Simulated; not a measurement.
**CaIrO3: the effect of functional**

Crystal: CaIrO3.

```
Ir Ca O
1.0
     1.57330   -4.93450    0.00000
     1.57330    4.93450    0.00000
     0.00000    0.00000    7.30190
Ir Ca O
2 2 6
Direct
  0.00000 0.00000 0.00000
  0.00000 0.00000 0.50000
  0.75020 0.24980 0.25000
  0.24980 0.75020 0.75000
  0.62760 0.37240 0.55050
  0.37240 0.62760 0.05050
  0.37240 0.62760 0.44950
  0.62760 0.37240 0.94950
  0.07560 0.92440 0.25000
  0.92440 0.07560 0.75000
```

Alike in all runs:

```yaml
Program: an electronic-structure code
Task: band structure
Potentials_or_basis: built-in PAW
k_mesh: 7 × 7 × 3
Occupations: fermi-dirac, width 0.05 eV
Spin: no spin polarisation
```

Question: One run gave: pressure -4.0 GPa; largest force 0.38 eV/Å. Which functional did it use?
A. r2SCAN
B. PBEsol
C. LDA

Answer: B.

```csv
functional,cutoff,pressure (GPa),largest force (eV/Å)
LDA,420 eV,-10.0,0.55
PBEsol,420 eV,-4.0,0.38
r2SCAN,500 eV,-1.6,0.26
```

Caveats: the PAW data sets come from PBE, with cores solved anew for the run's functional, which leaves a small shift of forces and pressure.

Not every run made on this cell is shown here.

Wall times with 10 atoms in the input: LDA band structure, 21 s on 4 threads of Arm Neoverse V1; PBEsol band structure, 32 s on 4 threads of AMD EPYC 7571; r2SCAN band structure, 34 s on 4 threads of Arm Neoverse V1. The times give a sense of scale, and aren't a controlled comparison. The hosts were shared with other jobs. The program was a development build.
